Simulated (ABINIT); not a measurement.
# SiO2 (I-42d) in ABINIT: reference runs

Reference runs on SiO2: the cell as given and a disturbed copy.

Program: ABINIT 10.8.3 (patched build). These are calculated values, not measurements. Logs are shortened: lines on timing, memory, paths and dates and some standing lists are left out, and cuts for length are marked. The log counts tension as positive stress, the text compression.

### Step 1. The structure

Symmetry: I-42d, No. 122, tetragonal system. Conventional cell: a = 4.955 Å, b = 4.955 Å, c = 7.311 Å, α = 90.00°, β = 90.00°, γ = 90.00°. Around Si (site symmetry -4) lie 4 O at 1.61 Å. O (site symmetry 2) is surrounded by 2 Si at 1.61 Å.

The cell comes from a database or a generator and needn't be the stable form of this composition.

### Step 2. Single point, PBE

Contents of run.abi:

```
pp_dirpath "./"
pseudos "Si.GGA_PBE-JTH.xml, O.GGA_PBE-JTH.xml"

acell 3*1.0
rprim
    -4.6814005057     4.6814005057     6.9082174494
     4.6814005057    -4.6814005057     6.9082174494
     4.6814005057     4.6814005057    -6.9082174494
ntypat 2
znucl 14 8
natom 6
typat 1 1 2 2 2 2
xred
     0.7500000000     0.2500000000     0.5000000000
     0.0000000000     0.0000000000     0.0000000000
     0.8750000000     0.0282138700     0.6532138700
     0.7782138700     0.1250000000     0.1532138700
     0.9717861300     0.6250000000     0.8467861300
     0.3750000000     0.2217861300     0.3467861300

ecut 23.0
pawecutdg 45.0
pawxcdev 0
pawovlp 30

kptopt 1
ngkpt 8 8 8
nshiftk 1
shiftk 0.0 0.0 0.0

ixc 11

nband 20
occopt 3
tsmear 0.05 eV

nstep 100
tolvrs 1.0e-9

iomode 3
prtwf 0
prtden 0
prteig 0
prtebands 0
enunit 1
```

Potentials or basis: JTH PAW PBE v2.0.

Launch:

```
$ abinit run.abi > log 2>&1
```

run.abo:

```text
.Version 10.8.3 of ABINIT
 Symmetries : space group I-4 2 d (#122); Bravais tI (body-center tetrag.)
================================================================================
 Values of the parameters that define the memory need of the present run
     intxc =       0    ionmov =       0      iscf =      17    lmnmax =       8
     lnmax =       4     mgfft =      45  mpssoang =       2    mqgrid =    3001
     natom =       6  nloc_mem =       2    nspden =       1   nspinor =       1
    nsppol =       1      nsym =       8    n1xccc =       1    ntypat =       2
    occopt =       3   xclevel =       2
       mpw =        3211          nfft =       91125          nkpt =          59
 PAW method is used; the additional fine FFT grid is defined by:
   mgfftf=        60    nfftf =    216000
================================================================================
================================================================================

--------------------------------------------------------------------------------
------------- Echo of variables that govern the present computation ------------
--------------------------------------------------------------------------------
 -outvars: echo values of preprocessed input variables --------
            acell      1.0000000000E+00  1.0000000000E+00  1.0000000000E+00 Bohr
              amu      2.80855000E+01  1.59994000E+01
             ecut      2.30000000E+01 Hartree
           enunit           1
                       outvar_i_n : Printing only first  50 k-points.
              ixc          11
                       outvar_i_n : Printing only first  50 k-points.
         kptrlatt        8    0    0      0    8    0      0    0    8
          kptrlen      7.49024081E+01
            natom           6
            nband          20
            ngfft          45      45      45
          ngfftdg          60      60      60
             nkpt          59
            nstep         100
             nsym           8
           ntypat           2
                       prtocc : prtvol=0, do not print more k-points.
           occopt           3
        pawecutdg      4.50000000E+01 Hartree
          pawovlp      3.0000000000E+01
         pawxcdev           0
           prtden           0
        prtebands           0
           prteig           0
            prtwf           0
            rprim     -4.6814005057E+00  4.6814005057E+00  6.9082174494E+00
                       4.6814005057E+00 -4.6814005057E+00  6.9082174494E+00
                       4.6814005057E+00  4.6814005057E+00 -6.9082174494E+00
          spgroup         122
           tolvrs      1.00000000E-09
           tsmear      1.83746611E-03 Hartree
            typat      1  1  2  2  2  2
           useylm           1
                       outvars : Printing only first  50 k-points.
           xangst     -2.3500188930E-16  2.4772904610E+00  1.8278356199E+00
                       0.0000000000E+00  0.0000000000E+00  0.0000000000E+00
                      -4.7953471322E-01  3.7159356916E+00  9.1391780993E-01
                      -1.2386452305E+00  1.9977557478E+00  2.7417534298E+00
                       1.2386452305E+00  2.9568251743E+00  2.7417534298E+00
                       4.7953471322E-01  1.2386452305E+00  9.1391780993E-01
            xcart     -4.4408920985E-16  4.6814005057E+00  3.4541087247E+00
                       0.0000000000E+00  0.0000000000E+00  0.0000000000E+00
                      -9.0618927585E-01  7.0221007585E+00  1.7270543624E+00
                      -2.3407002528E+00  3.7752112298E+00  5.1811630870E+00
                       2.3407002529E+00  5.5875897816E+00  5.1811630870E+00
                       9.0618927585E-01  2.3407002529E+00  1.7270543624E+00
             xred      7.5000000000E-01  2.5000000000E-01  5.0000000000E-01
                       0.0000000000E+00  0.0000000000E+00  0.0000000000E+00
                       8.7500000000E-01  2.8213870000E-02  6.5321387000E-01
                       7.7821387000E-01  1.2500000000E-01  1.5321387000E-01
                       9.7178613000E-01  6.2500000000E-01  8.4678613000E-01
                       3.7500000000E-01  2.2178613000E-01  3.4678613000E-01
            znucl       14.00000    8.00000

================================================================================

 chkinp: Checking input parameters for consistency.

================================================================================
== DATASET  1 ==================================================================

--- !DatasetInfo
iteration_state: {dtset: 1, }
dimensions: {natom: 6, nkpt: 59, mband: 20, nsppol: 1, nspinor: 1, nspden: 1, mpw: 3211, }
cutoff_energies: {ecut:  23.0, pawecutdg:  45.0, }
electrons: {nelect:   3.20000000E+01, charge:   0.00000000E+00, occopt:   3.00000000E+00, tsmear:   1.83746611E-03, }
meta: {optdriver: 0, ionmov: 0, optcell: 0, iscf: 17, paral_kgb: 0, }
...

 Exchange-correlation functional for the present dataset will be:
[... 121 lines left out ...]

 Mean square residual over all n,k,spin=   31.646E-09; max=  27.093E-06
 reduced coordinates (array xred) for    6 atoms
       0.750000000000      0.250000000000      0.500000000000
       0.000000000000      0.000000000000      0.000000000000
       0.875000000000      0.028213870000      0.653213870000
       0.778213870000      0.125000000000      0.153213870000
       0.971786130000      0.625000000000      0.846786130000
       0.375000000000      0.221786130000      0.346786130000
 rms dE/dt=  1.0488E-02; max dE/dt=  1.2845E-02; dE/dt below (all hartree)
    1      -0.000000000000     -0.000000000000      0.000000000000
    2      -0.000000000000     -0.000000000000      0.000000000000
    3      -0.012844687929      0.012844687929      0.012844687929
    4       0.012844687929     -0.012844687929      0.012844687929
    5      -0.012844687929      0.012844687929     -0.012844687929
    6       0.012844687929     -0.012844687929     -0.012844687929

 cartesian coordinates (angstrom) at end:
    1     -0.00000000000000     2.47729046104560     1.82783561985244
    2      0.00000000000000     0.00000000000000     0.00000000000000
    3     -0.47953471322104     3.71593569156840     0.91391780992622
    4     -1.23864523052280     1.99775574782456     2.74175342977866
    5      1.23864523052280     2.95682517426664     2.74175342977866
    6      0.47953471322104     1.23864523052280     0.91391780992622

 cartesian forces (hartree/bohr) at end:
    1      0.00000000000000    -0.00000000000000     0.00000000000000
    2      0.00000000000000    -0.00000000000000     0.00000000000000
    3     -0.00274377035534     0.00000000000000    -0.00000000000000
    4     -0.00000000000000    -0.00274377035534     0.00000000000000
    5      0.00000000000000     0.00274377035534    -0.00000000000000
    6      0.00274377035534     0.00000000000000     0.00000000000000
 frms,max,avg= 1.2934257E-03 2.7437704E-03   0.000E+00  0.000E+00  0.000E+00 h/b

 cartesian forces (eV/Angstrom) at end:
    1      0.00000000000000    -0.00000000000000     0.00000000000000
    2      0.00000000000000    -0.00000000000000     0.00000000000000
    3     -0.14109034444737     0.00000000000000    -0.00000000000000
    4     -0.00000000000000    -0.14109034444737     0.00000000000000
    5      0.00000000000000     0.14109034444737    -0.00000000000000
    6      0.14109034444737     0.00000000000000     0.00000000000000
 frms,max,avg= 6.6510626E-02 1.4109034E-01   0.000E+00  0.000E+00  0.000E+00 e/A
 length scales=  1.000000000000  1.000000000000  1.000000000000 bohr
              =  0.529177210544  0.529177210544  0.529177210544 angstroms
 Fermi (or HOMO) energy (eV) =   3.48448   Average Vxc (eV)=  -8.15977
 Eigenvalues (   eV  ) for nkpt=  59  k points:
 kpt#   1, nband= 20, wtk=  0.00195, kpt=  0.0000  0.0000  0.0000 (reduced coord)
 -19.69314  -17.61078  -17.61078  -17.55190   -9.70946   -5.98368   -5.98368   -5.71682
  -2.98405   -2.55696   -2.04809   -2.04809   -1.99495   -1.15778   -0.46539   -0.46539
   5.44701    8.40422   10.20823   10.21032
 prteigrs : prtvol=0 or 1, do not print more k-points.

--- !EnergyTerms
iteration_state     : {dtset: 1, }
comment             : Components of total free energy in Hartree
kinetic             :  3.45495937113673E+01
hartree             :  3.20496343252517E+01
xc                  : -1.68507867237396E+01
Ewald energy        : -3.84400513682511E+01
psp_core            :  1.47068387705817E+00
local_psp           : -9.35607511565887E+01
PAW spherical_terms :  7.89810273891113E+00
internal            : -7.28835745959910E+01
'-kT*entropy'       :  2.50654162397076E-15
total_energy        : -7.28835745959910E+01
total_energy_eV     : -1.98326309931928E+03
...

--- !EnergyTermsDC
iteration_state     : {dtset: 1, }
comment             : '"Double-counting" decomposition of free energy'
band_energy         : -8.41877123345273E+00
Ewald energy        : -3.84400513682511E+01
psp_core            :  1.47068387705817E+00
xc_dc               : -2.98055110831626E+01
PAW spherical_terms :  2.31006769056785E+00
internal            : -7.28835821172405E+01
'-kT*entropy'       :  2.50654162397076E-15
total_energy_dc     : -7.28835821172405E+01
total_energy_dc_eV  : -1.98326330398290E+03
...

--- !EnergyTermsWithPAWCore
iteration_state     : {dtset: 1, }
comment             : 'Components of total free energy, including PAW core contributions'
Total energy        : -8.81430317188460E+02
Total energy DC     : -8.81430324709709E+02
Total energy (eV)   : -2.39849408099327E+04
Total energy DC (eV): -2.39849410145964E+04
...

 Cartesian components of stress tensor (hartree/bohr^3)
  sigma(1 1)= -9.33154219E-05  sigma(3 2)=  0.00000000E+00
  sigma(2 2)= -9.33154219E-05  sigma(3 1)=  0.00000000E+00
  sigma(3 3)= -9.23499449E-05  sigma(2 1)=  0.00000000E+00

-Cartesian components of stress tensor (GPa)         [Pressure=  2.7360E+00 GPa]
- sigma(1 1)= -2.74543450E+00  sigma(3 2)=  0.00000000E+00
- sigma(2 2)= -2.74543450E+00  sigma(3 1)=  0.00000000E+00
- sigma(3 3)= -2.71702919E+00  sigma(2 1)=  0.00000000E+00

== END DATASET(S) ==============================================================
================================================================================

 -outvars: echo values of variables after computation  --------
            acell      1.0000000000E+00  1.0000000000E+00  1.0000000000E+00 Bohr
           etotal     -7.2883582117E+01
            fcart      1.3804306057E-27 -5.7182806194E-23  1.4031872727E-27
                       5.5217224228E-27 -5.7185567056E-23  4.2095618185E-27
                      -2.7437703553E-03  1.8487796059E-19 -2.8481550467E-20
                      -3.1905288342E-20 -2.7437703553E-03  2.0788430299E-21
                       3.1905288342E-20  2.7437703553E-03 -2.0788458363E-21
                       2.7437703553E-03  2.8592783528E-22  2.8481547661E-20
            rprim     -4.6814005057E+00  4.6814005057E+00  6.9082174494E+00
                       4.6814005057E+00 -4.6814005057E+00  6.9082174494E+00
                       4.6814005057E+00  4.6814005057E+00 -6.9082174494E+00
           strten     -9.3315421931E-05 -9.3315421931E-05 -9.2349944946E-05
                       0.0000000000E+00  0.0000000000E+00  0.0000000000E+00
           xangst     -2.3500188930E-16  2.4772904610E+00  1.8278356199E+00
                       0.0000000000E+00  0.0000000000E+00  0.0000000000E+00
                      -4.7953471322E-01  3.7159356916E+00  9.1391780993E-01
                      -1.2386452305E+00  1.9977557478E+00  2.7417534298E+00
                       1.2386452305E+00  2.9568251743E+00  2.7417534298E+00
                       4.7953471322E-01  1.2386452305E+00  9.1391780993E-01
             xred      7.5000000000E-01  2.5000000000E-01  5.0000000000E-01
                       0.0000000000E+00  0.0000000000E+00  0.0000000000E+00
                       8.7500000000E-01  2.8213870000E-02  6.5321387000E-01
                       7.7821387000E-01  1.2500000000E-01  1.5321387000E-01
                       9.7178613000E-01  6.2500000000E-01  8.4678613000E-01
                       3.7500000000E-01  2.2178613000E-01  3.4678613000E-01
 Calculation completed.
```

Wall time 3.6 min (1 thread of Arm Neoverse V1, shared host); peak memory 0.23 GiB.

Results:

| Quantity | Value |
| --- | --- |
| Free energy | -1983.2633 eV |
| Pressure | 2.7 GPa |
| Largest force | 0.141 eV/Å |
| Band gap on the k mesh | 5.91 eV, direct |

Forces on the atoms (eV/Å):
```
Si   0.000  0.000  0.000
Si   0.000  0.000  0.000
O   -0.141  0.000  0.000
O    0.000 -0.141  0.000
O    0.000  0.141  0.000
O    0.141  0.000  0.000
```

Levels at points of the mesh, in eV from the valence-band top:
| k point | band 12 | band 13 | band 14 | band 15 | band 16 | band 17 | band 18 | band 19 | band 20 |
| --- | --- | --- | --- | --- | --- | --- | --- | --- | --- |
| (0.00, 0.00, 0.00) | -1.58 | -1.53 | -0.69 | 0.00 | 0.00 | 5.91 | 8.87 | 10.67 | 10.68 |
| (0.50, 0.00, 0.00) | -1.61 | -1.48 | -0.78 | -0.48 | -0.14 | 8.22 | 8.99 | 9.77 | 10.26 |
| (0.50, 0.50, 0.00) | -2.07 | -0.97 | -0.97 | -0.33 | -0.33 | 9.15 | 9.15 | 10.27 | 10.27 |
| (0.50, 0.50, 0.50) | -2.08 | -1.46 | -1.46 | -0.31 | -0.31 | 8.93 | 8.93 | 10.30 | 10.30 |

Caveat: the atomic spheres overlap.

### Step 3. Single point, PBE (atoms moved at random, drawn with an rms of 0.05 Å)

Contents of run.abi:

```
# Pseudopotentials
pp_dirpath "./"
pseudos "Si.GGA_PBE-JTH.xml, O.GGA_PBE-JTH.xml"

# Structure
acell 3*1.0 Angstrom
rprim
    -2.4772904627     2.4772904627     3.6556712422
     2.4772904627    -2.4772904627     3.6556712422
     2.4772904627     2.4772904627    -3.6556712422
ntypat 2
znucl 14 8
natom 6
typat 1 1 2 2 2 2
xcart
     0.0182749717     2.4770402564     1.8002535816
    -0.0016473982     0.0484136875    -0.0331605938
    -0.4518305302     3.7067077871     0.9253052265
    -1.2006708458     2.0315937037     2.7462828083
     1.2009160976     2.9456866342     2.7247106923
     0.4820708149     1.2637897295     0.9284820048 Angstrom
chkprim 0
chksymtnons 0
tolsym 1.0e-6

# Plane-wave basis
ecut 23.0
pawecutdg 45.0
pawxcdev 0
pawovlp 30

# k points
kptopt 1
ngkpt 8 8 8
nshiftk 1
shiftk 0.0 0.0 0.0

# Exchange and correlation
ixc 11

# Bands and occupations
nband 20
occopt 3
tsmear 0.05 eV

# SCF cycle
nstep 100
tolvrs 1.0e-9

# Output
iomode 3
prtwf 0
prtden 0
prteig 0
prtebands 0
enunit 1
```

Potentials or basis: JTH PAW PBE v2.0.

Launch:

```
$ abinit run.abi > log 2>&1
```

Wall time 15 min (1 thread of Intel Xeon Platinum 8488C (Sapphire Rapids), shared host); peak memory 0.5 GiB.

Results (log left out):

| Item | Value |
| --- | --- |
| Free energy | -1983.0658 eV |
| Pressure | 4.7 GPa |
| Largest force | 2.677 eV/Å |
| Band gap on the k mesh | 5.84 eV, direct |

Forces in eV/Å, atoms in the order of the input:
```
Si  -1.187  0.618  0.553
Si   0.190 -1.445  0.766
O   -0.195  2.102 -1.646
O   -1.127 -0.131  0.469
O    1.968  0.578  1.280
O    0.351 -1.722 -1.422
```

Stress tensor (GPa, compression positive):
```
 4.79 -0.87  1.85
-0.87  4.68  2.96
 1.85  2.96  4.56
```

Levels at points of the mesh, in eV from the valence-band top:
```csv
k point,band 13,band 14,band 15,band 16,band 17,band 18,band 19,band 20
"(0.00, 0.00, 0.00)",-1.62,-0.68,-0.04,0.00,5.84,8.80,10.41,10.56
"(0.50, 0.00, 0.00)",-1.72,-0.77,-0.39,-0.11,8.18,8.79,9.81,10.27
"(0.00, 0.50, 0.00)",-1.72,-0.82,-0.44,-0.11,8.15,8.91,9.58,10.33
"(0.50, 0.50, 0.00)",-1.21,-0.92,-0.55,-0.22,8.94,9.13,10.11,10.32
"(0.00, 0.00, 0.50)",-1.16,-0.92,-0.43,-0.31,8.90,9.08,10.01,10.28
"(0.50, 0.00, 0.50)",-1.45,-0.92,-0.61,-0.17,8.13,8.82,9.68,10.19
"(0.00, 0.50, 0.50)",-1.37,-0.94,-0.66,-0.22,8.05,8.96,9.51,10.22
"(0.50, 0.50, 0.50)",-1.56,-1.38,-0.38,-0.35,8.73,8.90,10.27,10.34
```

Caveat: the atomic spheres overlap. A k mesh can miss the band edges.
